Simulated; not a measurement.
# AlHO2 — 17O NMR of the central transition

Cell: a COD entry, atoms as given.

```cif
data_AlHO2
_symmetry_space_group_name_H-M 'Pnma'
_symmetry_Int_Tables_number 62
_cell_length_a 9.4253
_cell_length_b 2.8452
_cell_length_c 4.4007
_cell_angle_alpha 90.000
_cell_angle_beta 90.000
_cell_angle_gamma 90.000
loop_
_atom_site_label
_atom_site_type_symbol
_atom_site_symmetry_multiplicity
_atom_site_Wyckoff_symbol
_atom_site_fract_x
_atom_site_fract_y
_atom_site_fract_z
Al Al 4 c 0.8554 0.7500 0.0448
H H 4 c 0.0876 0.7500 0.4095
O9 O 4 c 0.1988 0.7500 0.7123
O13 O 4 c 0.0535 0.7500 0.1970
```

One atom of each set is listed.

Method: Kohn–Sham DFT, PBE, plane waves and PAW (field gradients read without the response of the frozen cores, which leaves them typically 4 to 6 % off), scalar-relativistic, 420 eV cutoff, Γ-centred 3×8×5 k-points, Fermi–Dirac smearing 0.02 eV.

17O has I = 5/2 and Q = -25.58 mb (Pyykkö 2018); at 11.7 T its Larmor frequency is ν₀ = 67.6 MHz. Only the quadrupole interaction is simulated: positions count from each site's isotropic chemical shift, and J coupling is left out, as are shift anisotropy and dipolar coupling, which fast spinning averages.

Problem. What does the 17O spectrum (fast magic-angle spinning) show for each site?

Solution. 

| site | first shell | C_Q (MHz) | η | P_Q (MHz) | δ_QIS (ppm) | breadth (kHz) |
| --- | --- | --- | --- | --- | --- | --- |
| O9 | 3 Al at 1.85–1.86 Å; also 3 H at 1.70–2.61 Å | 2.02 | 0.40 | 2.08 | -5.67 | 0.887 |
| O13 | 1 H at 0.99 Å, 3 Al at 1.97–1.98 Å; also 1 Al at 3.06 Å | -5.38 | 0.10 | 5.39 | -38.2 | 5.70 |

δ_QIS = −(ν_Q²/30ν₀²)[I(I+1) − 3/4](1 + η²/3) × 10⁶ ppm with ν_Q = 3|C_Q|/[2I(2I−1)]; it falls as 1/B₀² in ppm, and the breadth as 1/B₀ in kHz.

At O9 V_zz stands upright on the plane through its three neighbours (within 2°). At O13 V_zz points along its shortest bond, to H (within 3°).

At this cell the PBE pressure is 7 GPa, so with PBE the cell would grow if it were relaxed. The largest force is 0.6 eV/Å, so the atoms aren't at the calculated equilibrium and relaxing them would move these values.

Time and hardware: the run behind this (16 atoms in its input) took 3.6 s on one thread of AMD EPYC 9R45 (Zen 5), with a peak memory of 0.46 GiB. The command was `dft run input.yaml --threads 1 --pin off --max-ram 3072MiB --backend cpu --events-out ev --progress --plain --runs-dir out`. The host was shared, so the time is rough. The program was a development build.
